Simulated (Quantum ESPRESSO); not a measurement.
# NdN under changes of volume

One of the cells (16.895 Å³/atom); the others are scaled copies at fixed shape and fractional positions:

```
Nd N
1.0
     0.00000    2.56600    2.56600
     2.56600    0.00000    2.56600
     2.56600    2.56600    0.00000
Nd N
1 1
Cartesian
  2.5660 2.5660 2.5660
  0.0000 0.0000 0.0000
```

* Program: Quantum ESPRESSO 7.5
* Functional: LDA
* Potentials or basis: SSSP 1.3 efficiency PBE
* Cutoff: 816 eV
* Density cutoff: 6531 eV
* k mesh: 9 × 9 × 9
* Occupations: fermi-dirac, width 0.05 eV
* Spin: collinear spin, ferromagnetic start
* Starting moments: [3.0, 0.0] μB

```csv
volume (Å³/atom),energy over the lowest point (meV/atom),pressure (GPa),moment (μB per cell)
15.882,0.00,-7.5,2.97
16.220,18.68,-10.0,2.98
16.558,42.51,-12.2,2.98
16.895,70.82,-14.2,2.99
17.233,103.10,-16.0,2.99
17.571,138.83,-17.5,2.99
17.909,?,?,?
```

Problem. What does the run at 17.909 Å³/atom give?

Solution. Energy over the lowest point 177.47 meV/atom; pressure -18.8 GPa; moment 3.00 μB per cell.

Worked out: A Birch-Murnaghan fit of order 3 (a polynomial in V^(-2/3)) to the other rows has no minimum within the range. It gives 177.52 meV/atom at 17.909 Å³/atom, against the run's 177.47, and -dE/dV = -19.0 GPa, against -18.8. A straight line through the other rows of the moment, of slope 0.0118 μB per Å³/atom, extrapolates to 3.00 μB, against the run's 3.00.

Energies are extrapolated to zero smearing.

Caveats: the potentials were made for another functional, which shifts forces and pressure; the magnetic or orbital state may not be the lowest; without U or exact exchange the f levels are misplaced, which can close gaps and shift moments and volumes.

Cost: 7 timed runs behind this (LDA single point; inputs of 2 atoms) took 74 to 83 s of wall time each (median 77 s), on one thread of Intel Xeon Platinum 8488C (Sapphire Rapids). Launch command: `OMP_NUM_THREADS=1 pw.x -in pw.in > pw.out`. The hosts were shared with other jobs, which can slow a run.
